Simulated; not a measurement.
AlNi2 (space group P-3m1) relaxed with several functionals (plane waves to 420 eV, scalar-relativistic PAW, no spin-orbit coupling, symmetry kept). The database cell has 11.18 Å³/atom; its temperature or method isn't stated, so the comparison with it is no error of the functional. No moments.

| functional | conventional cell | V (Å³/atom) | against the database cell (%) | gap on mesh (eV) | largest moment (μB) |
| --- | --- | --- | --- | --- | --- |
| PBE | a = 4.024 Å, b = 4.024 Å, c = 4.971 Å, α = 90.00°, β = 90.00°, γ = 120.00° | 11.62 | 3.9 | 0.00 | 0.00 |
| PBEsol | a = 3.975 Å, b = 3.975 Å, c = 4.906 Å, α = 90.00°, β = 90.00°, γ = 120.00° | 11.19 | 0.1 | 0.00 | 0.00 |
| PBE+D3(BJ) | a = 3.976 Å, b = 3.976 Å, c = 4.908 Å, α = 90.00°, β = 90.00°, γ = 120.00° | 11.20 | 0.2 | 0.00 | 0.00 |

Cost: 3 of the runs behind this (inputs of 6 atoms) took 2.1 to 3.3 min of wall time each, on one thread of AMD EPYC (Zen 3) or AMD EPYC 7R43 (Zen 3). The hosts were shared with other jobs. The program was a development build.
